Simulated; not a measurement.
# Field gradients of Rb₂MgH₄ from run to run

Cell of run 1: a Materials Project structure (computed, not necessarily an observed phase), atoms as given.

```cif
data_Rb2MgH4
_symmetry_space_group_name_H-M 'Pnma'
_symmetry_Int_Tables_number 62
_cell_length_a 8.7703
_cell_length_b 8.2496
_cell_length_c 10.6360
_cell_angle_alpha 90.000
_cell_angle_beta 90.000
_cell_angle_gamma 90.000
loop_
_atom_site_label
_atom_site_type_symbol
_atom_site_symmetry_multiplicity
_atom_site_Wyckoff_symbol
_atom_site_fract_x
_atom_site_fract_y
_atom_site_fract_z
Rb1 Rb 4 c 0.9894 0.7500 0.7608
Rb2 Rb 4 c 0.2437 0.2500 0.8332
Mg Mg 4 c 0.2409 0.2500 0.4860
H13 H 4 c 0.0499 0.2500 0.5579
H14 H 4 c 0.0936 0.7500 0.0920
H15 H 8 d 0.2435 0.5838 0.8648
```

One atom of each set is listed.

All runs are DFT with the program (plane waves and PAW, scalar-relativistic unless spin–orbit coupling is named, Γ-centred meshes, Fermi–Dirac smearing where given) in this cell.

Run 1: PBE, atoms as given; 420 eV, 3×4×3 k-points, smearing 0.02 eV.
Run 2: r2SCAN, atoms as given; 500 eV, 3×4×3 k-points, smearing 0.02 eV.
Run 3: PBE, gradients read without the response of the cores, atoms as given; 420 eV, 3×4×3 k-points, smearing 0.02 eV.
Run 4: PBE, atoms as given; 550 eV, 3×4×3 k-points, smearing 0.02 eV.

Task: What does each run give, and what moves the gradients most?

Result: 

```json
{"run": "1", "Rb1 V_zz (η)": "-7.71 (0.90)", "Rb2 V_zz (η)": "3.95 (0.87)", "Mg V_zz (η)": "1.33 (0.41)", "H13 V_zz (η)": "0.50 (0.09)", "H14 V_zz (η)": "0.48 (0.17)"}
{"run": "2", "Rb1 V_zz (η)": "-8.02 (0.88)", "Rb2 V_zz (η)": "4.14 (0.87)", "Mg V_zz (η)": "1.29 (0.41)", "H13 V_zz (η)": "0.51 (0.10)", "H14 V_zz (η)": "0.48 (0.19)"}
{"run": "3", "Rb1 V_zz (η)": "-7.49 (0.90)", "Rb2 V_zz (η)": "3.81 (0.89)", "Mg V_zz (η)": "1.36 (0.40)", "H13 V_zz (η)": "0.50 (0.09)", "H14 V_zz (η)": "0.48 (0.17)"}
{"run": "4", "Rb1 V_zz (η)": "-7.72 (0.90)", "Rb2 V_zz (η)": "3.95 (0.87)", "Mg V_zz (η)": "1.33 (0.41)", "H13 V_zz (η)": "0.50 (0.09)", "H14 V_zz (η)": "0.47 (0.17)"}
```

V_zz in 10²¹ V/m²; 5 of the 6 sets of like atoms are followed. Against run 1, the gradient tensors on these sites move by at most 0.30 in run 2 (Rb1), 0.24 in run 3 (Rb1), 0.00 in run 4. Taken one at a time, the functional (r2SCAN with its higher cutoff) moves the tensors on these sites by up to 0.30 (largest principal value of the change, on Rb1), the response of the cores by 0.24 (Rb1), the cutoff by 0.00.

Without spin–orbit coupling (the program notes it for Rb) the gradients can shift by some per cent, and by up to a factor of two, as the program warns.

Timing: 4 timed runs behind this (inputs of 28 atoms) took 78 s to 2.8 min of wall time each, on one thread of Arm Neoverse V1. Launch command: `dft run input.yaml --threads 1 --pin off --max-ram 2560MiB --backend cpu --events-out ev --progress --plain --runs-dir out`. The hosts were shared with other jobs. The program was a development build.
